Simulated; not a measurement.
Si: the effect of functional

Crystal: Si.

```
Si
1.0
    -2.32296    2.32296    1.30213
     2.32296   -2.32296    1.30213
     2.32296    2.32296   -1.30213
Si
2
Cartesian
  0.0000 0.0000 1.3021
  2.3230 0.0000 0.6511
```

This isn't the form of Si at room conditions, which is diamond.

The cell isn't the ideal one: volume scaled by 0.94.

Alike in all runs:

* Program: an electronic-structure code
* Task: single point
* Potentials or basis: all-electron LAPW, scalar-relativistic
* Cutoff: 203 eV (chosen from the basis error)
* Basis error allowed: 0.001 eV/atom
* k mesh: 11 × 11 × 11
* Occupations: fermi-dirac, width 0.05 eV
* Spin: no spin polarisation

```tsv
functional	pressure (GPa)
LDA	?
PBEsol	9.1
r2SCAN	11.1
```

Problem. What does the run with functional LDA give?

Solution. Pressure 7.2 GPa.

Time and hardware: 3 timed runs behind this (inputs of 2 atoms) needed 7.1 to 8.9 s of wall time each, on one thread of AMD EPYC 7R43 (Zen 3). The hosts were shared with other jobs. The program was a development build.
